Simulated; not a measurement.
## How the vibrations of Au change with volume

The calculation used DFT LDA, scalar-relativistic, plane waves, PAW. Plane waves to 420 eV; Γ-centred k mesh 20×20×20; Fermi-Dirac smearing of 0.15 eV. No spin polarisation. Phonons by linear response, acoustic sum rule imposed.

Equilibrium structure at this level:
```yaml
crystal:
  lattice:
    - [-1.60758, 1.60758, 1.60758]
    - [1.60758, -1.60758, 1.60758]
    - [1.60758, 1.60758, -1.60758]
  atoms:
    - { symbol: Au, position: [0.00000, 0.00000, 0.00000] }
```

In a metal, frequencies depend on the k mesh and the smearing, soft modes most. Spin–orbit coupling is left out, which can shift energies with elements as heavy as these.

Cells at 0.98 and 1.02 times the equilibrium volume were relaxed in shape and atoms as far as symmetry leaves them free; γ = −d ln ν / d ln V, modes matched by rank. Linear response on a 2×2×2 q mesh; q in fractions of the reciprocal vectors.

(1) Give the frequencies (cm⁻¹) at the three volumes and the mode Grüneisen parameters.

(2) What pressures hold the two strained cells, and what bulk modulus follows?

## Answers

(1)
| q | 0.98 V | V | 1.02 V | γ | degeneracy |
| --- | --- | --- | --- | --- | --- |
| 0.00 0.00 -0.50 | 14 | 11 | 8 | 13.90 | 1 |
| 0.00 0.00 -0.50 | 101 | 96 | 90 | 2.81 | 1 |
| 0.00 0.00 -0.50 | 170 | 160 | 151 | 2.88 | 1 |
| -0.50 -0.50 -0.50 | 153 | 144 | 137 | 2.79 | 3 |

(2) 4.10 GPa at 0.98 V and -3.59 GPa at 1.02 V, so B = −dP/d ln V ≈ 192 GPa.

This bcc form isn't the element's structure at ambient conditions.

Cost: 6 runs of about 5.2 core-minutes in all, on Arm Neoverse V1 (shared hosts).